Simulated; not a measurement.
# LuPt3: convergence with ecutfock ratio

The system is LuPt3.

```xyz
4
Lattice="4.0270 0.0000 0.0000 0.0000 4.0270 0.0000 0.0000 0.0000 4.0270" Properties=species:S:1:pos:R:3 pbc="T T T"
Pt    2.0135    2.0135    0.0000
Pt    2.0135    0.0000    2.0135
Pt    0.0000    2.0135    2.0135
Lu    0.0000    0.0000    0.0000
```

| Item | Value |
| --- | --- |
| Program | unnamed code |
| Task | convergence study |
| Functional | PBE0 |
| Potentials or basis | built-in PAW |
| Cutoff | 420 eV |
| Density cutoff | 1680 eV |
| k mesh | 4 × 4 × 4 |
| Occupations | gaussian, width 0.1 eV |
| Spin | no spin polarisation |

These are the settings of the first run; the series varies ecutfock ratio, with any setting tied to it.

Hardware: 2 threads of Intel(R) Xeon(R) 6975P-C (Granite Rapids), on a shared host.

The values tried are 1, 2, 3, 4, loosest first. From which on does the energy stay within 1 meV/atom of the tightest run that finished?

From 2 on.

```csv
ecutfock ratio,"energy less the tightest run, at zero smearing (meV/atom)",SCF cycles,CPU time (s),peak memory (GiB)
1,109.30,31,28,0.99
2,0.41,32,32,1.1
3,0.00,32,36,1.2
4,0.00,32,36,1.2
```

The tightest run that finished is the yardstick and may itself not be fully converged.

Caveat, for the tightest run too: the k mesh is coarse (spacing up to 0.39 Å⁻¹), so the values aren't converged, least of all with exact exchange. The run has no spin-orbit coupling, so splittings on Lu, Pt are missing.
